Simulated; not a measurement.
TlIO₃: energy from the work of forces and stress

```
CELL_PARAMETERS angstrom
3.15079 1.81911 2.65543
-3.15079 1.81911 2.65543
0.00000 -3.63822 2.65543
ATOMIC_POSITIONS crystal
Tl 0.00875 0.00875 0.00875
I 0.50187 0.50187 0.50187
O 0.90329 0.46190 0.46190
O 0.46190 0.90329 0.46190
O 0.46190 0.46190 0.90329
```

Level of theory: DFT PBE, scalar-relativistic, plane waves, PAW.

Plane waves to 420 eV, a k mesh through Γ of 6×6×6 on the computed 5-atom cell and Gaussian smearing (0.02 eV); no spin polarisation.

At the start the stress (GPa, compression positive, xx yy zz yz xz xy) is 4.60 4.60 3.51 0.00 0.00 0.00 and the forces (eV/Å) are Tl1 (0.00, 0.00, -0.03); I2 (0.00, 0.00, -0.85); O3 (0.55, 0.32, 0.29); O4 (-0.55, 0.32, 0.29); O5 (0.00, -0.64, 0.29). Each variant moves atoms by u and then strains the cell by ε, so an atom ends at (r + u)(1 + ε); shears are tensor components, each standing twice in ε. The starting volume is 91.32 Å³.

Variant 1: strain (xx yy zz yz xz xy, %) 7.48 7.48 -1.52 0.00 0.00 0.00, moves (Å) Tl1 (0.000, 0.000, -0.009); I2 (0.000, 0.000, 0.177); O3 (-0.055, -0.007, -0.056); O4 (0.034, -0.044, -0.056); O5 (0.021, 0.051, -0.056). There the stress is 5.66 5.66 5.76 0.00 0.00 0.00 GPa and the forces (eV/Å) are Tl1 (0.00, 0.00, 0.22); I2 (0.00, 0.00, -5.17); O3 (1.49, 0.87, 1.65); O4 (-1.50, 0.86, 1.65); O5 (0.01, -1.73, 1.65).

Variant 2: strain (xx yy zz yz xz xy, %) 2.24 4.05 6.14 -0.54 0.00 0.00, moves (Å) Tl1 (0.000, 0.041, -0.023); I2 (0.000, 0.014, -0.108); O3 (0.101, 0.012, 0.066); O4 (-0.101, 0.012, 0.066); O5 (0.000, -0.079, 0.000). There the stress is -11.70 -11.60 -11.65 0.28 0.00 0.00 GPa and the forces (eV/Å) are Tl1 (0.00, 0.05, 0.03); I2 (0.00, -0.36, 5.06); O3 (-1.86, -0.94, -1.72); O4 (1.86, -0.94, -1.72); O5 (0.00, 2.19, -1.65).

Variant 3: strain (xx yy zz yz xz xy, %) -2.06 -2.06 3.94 0.00 0.00 0.00, moves (Å) Tl1 (0.000, 0.000, 0.007); I2 (0.000, 0.000, 0.036); O3 (0.025, 0.015, -0.014); O4 (-0.025, 0.015, -0.014); O5 (0.000, -0.029, -0.014). There the stress is 7.03 7.03 3.91 0.00 0.00 0.00 GPa and the forces (eV/Å) are Tl1 (0.00, 0.00, 0.04); I2 (0.00, 0.00, -1.59); O3 (0.83, 0.48, 0.52); O4 (-0.83, 0.48, 0.52); O5 (0.00, -0.96, 0.52).

Variant 4: strain (xx yy zz yz xz xy, %) 2.33 2.33 -0.67 0.00 0.00 0.00, moves (Å) Tl1 (0.000, 0.000, -0.027); I2 (0.000, 0.000, -0.103); O3 (0.017, 0.010, 0.043); O4 (-0.017, 0.010, 0.043); O5 (0.000, -0.020, 0.043). There the stress is -6.55 -6.55 -5.52 0.00 0.00 0.00 GPa and the forces (eV/Å) are Tl1 (0.00, 0.00, -0.11); I2 (0.00, 0.00, 3.63); O3 (-1.15, -0.67, -1.17); O4 (1.15, -0.67, -1.17); O5 (0.00, 1.33, -1.17).

Q: Estimate each change of free energy from forces and stresses by the trapezoid rule along the path (r + tu)(1 + tε), t from 0 to 1, and compare with the computed change.

A: The derivative of the energy along the path is −F·u(1 + tε) for the atoms and −V σ(1 + tε)⁻¹ : ε for the cell, with F, σ and V taken at t (σ positive in compression; 1 eV/Å³ = 160.2 GPa). Averaging t = 0 and t = 1 gives, in meV per atom:
```
variant work on atoms work on cell sum computed
      1          175.9         -81.5   94.3     103.5
      2          111.4          60.3  171.7     236.5
      3           -1.3          11.3   10.0       9.8
      4           43.5           4.6   48.1      61.0
```

The rule is exact for a quadratic energy surface and overshoots a term ct³ by c/2, so the difference between the last two columns measures the net anharmonic part along the path (terms of opposite sign can cancel, and the finite basis adds a little): 2 to 27 % here. The largest difference belongs to a path far outside the harmonic range.

Spin–orbit coupling is left out, which can shift energies with elements as heavy as these.

Run times: 5 timed runs behind this (PBE single point; inputs of 5 atoms) took 14 to 34 s of wall time each (median 18 s), on one thread (processor not recorded). The program was a development build.
